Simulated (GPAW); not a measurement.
Runs of GPAW 26.7.0 on WS2 (Tungstenite). Symmetry: P6_3/mmc, No. 194, hexagonal system. The conventional cell has a = 3.180 Å, b = 3.180 Å, c = 12.500 Å, α = 90.00°, β = 90.00°, γ = 120.00°. Around W (site symmetry -6m2) lie 6 S at 2.41 Å. S (site symmetry 3m) has 3 W at 2.41 Å as nearest neighbours. 

```tsv
level	gap on the mesh (eV)	pressure (GPa)	relaxed volume (Å³/atom)	largest force (eV/Å)
PBE	1.69	0.0	20.95	0.01
PBE+D3(op)	0.99	0.0	17.68	0.01
PBE+D3(BJ)	0.95	0.0	17.41	-
PBE+D3	1.08	0.0	(a)	0.01
PBE+D3(BJ)+ATM	1.00	0.0	(b)	-
```

Alike in all rows: task relaxation of cell and atoms; potentials or basis GPAW PAW data sets (gpaw-data 1.2.1), pw; no spin polarisation; cell relaxed; k mesh 5 × 5 × 2; cutoff (eV) 600; smearing fermi-dirac 0.05 eV; the mesh is coarse, so values aren't converged.

**Question.** Fill in the values left out.

**Answer.** (a) 18.02; (b) 17.60.

Caveats: all runs use coarse meshes; the real-space grid changes only in steps as the cell moves; spin-orbit coupling is left out, which moves the levels of the heavy elements; an odd mesh through Γ misses points on the zone boundary, where band edges often lie; this functional lacks dispersion, which binds the layers, so the pressure and a relaxed spacing across them are unreliable (some runs).

A k mesh can miss the band edges, and the runs leave out spin-orbit coupling on W.

Cost: 5 timed runs behind this (inputs of 6 atoms) needed 7 to 9.6 min of wall time each (median 7.5 min), on one thread of Arm Neoverse V1. For example: PBE+D3(BJ) cell relaxation, 7 min; PBE+D3 cell relaxation, 7.1 min; PBE cell relaxation, 9.6 min. This isn't a like-for-like benchmark. The hosts were shared, so the times are rough.
